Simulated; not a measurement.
Here are 2 structures of CsSnBr₃, each relaxed with r2SCAN (a PAW code). Computed values for non-magnetic cells; some structures come from databases, others from prototypes and may be hypothetical.

cubic perovskite:
```
CELL_PARAMETERS angstrom
5.84115 0.00000 0.00000
0.00000 5.84115 0.00000
0.00000 0.00000 5.84115
ATOMIC_POSITIONS crystal
Cs 0.00000 0.00000 0.00000
Sn 0.50000 0.50000 0.50000
Br 0.50000 0.50000 0.00000
Br 0.50000 0.00000 0.50000
Br 0.00000 0.50000 0.50000
```

database Pnma (20 atoms):
```
CELL_PARAMETERS angstrom
8.24849 0.00000 0.00000
0.00000 11.66325 0.00000
0.00000 0.00000 8.14368
ATOMIC_POSITIONS crystal
Cs 0.45849 0.25000 0.51092
Cs 0.04151 0.75000 0.01092
Cs 0.95849 0.25000 0.98908
Cs 0.54151 0.75000 0.48908
Sn 0.00000 0.50000 0.50000
Sn 0.50000 0.00000 0.00000
Sn 0.50000 0.50000 0.00000
Sn 0.00000 0.00000 0.50000
Br 0.99661 0.75000 0.55243
Br 0.50339 0.25000 0.05243
Br 0.21429 0.02627 0.78646
Br 0.78571 0.97373 0.21354
Br 0.28571 0.97373 0.28646
Br 0.71429 0.02627 0.71354
Br 0.28571 0.52627 0.28646
Br 0.71429 0.47373 0.71354
Br 0.78571 0.52627 0.21354
Br 0.21429 0.47373 0.78646
Br 0.49661 0.75000 0.94757
Br 0.00339 0.25000 0.44757
```

(1) Which is lowest in energy with r2SCAN, and by how much?

(2) Does the order change among the functionals that relaxed these cells?

(3) What gaps does HSE06 give on these cells?

(4) What gaps does PBE give on these cells?

Results:

(1) Among these cells the lowest with r2SCAN is database Pnma (20 atoms), 12 meV an atom below the next, cubic perovskite. Other structures, not computed here, could lie lower.

(2) Not for the lowest cell. PBE agrees on the lowest cell. PBE: cubic perovskite 13, database Pnma (20 atoms) 0 meV an atom.

(3) cubic perovskite: 0.94 d (R); database Pnma (20 atoms): 1.29 d (Γ) (eV; d direct, i indirect).

(4) cubic perovskite: 0.50 d (R); database Pnma (20 atoms): 0.81 d (Γ) (eV; d direct, i indirect).

Spin-orbit coupling is left out, which matters wherever the heavy atoms make up the band edges.

The meshes of the hybrids are coarse, so their gaps aren't converged to the digits shown.

Run times: 13 timed runs behind this (inputs of 5 to 20 atoms) needed 1.7 s to 2.5 min of wall time each (median 16 s), on 2 to 4 threads of AMD EPYC 7R13 (Zen 3) or Intel Xeon 6975P-C (Granite Rapids), plus one NVIDIA H100 GPU for 6 of the runs. Of these: r2SCAN single point (2 runs), 2.6 to 8.4 s each on 2 to 4 threads, plus one NVIDIA H100 GPU for one of the runs; HSE06 single point (2 runs), 54 s to 2.3 min each on 2 to 4 threads, plus one NVIDIA H100 GPU for one of the runs. This isn't a like-for-like benchmark. The hosts were shared, and the program was a development build.
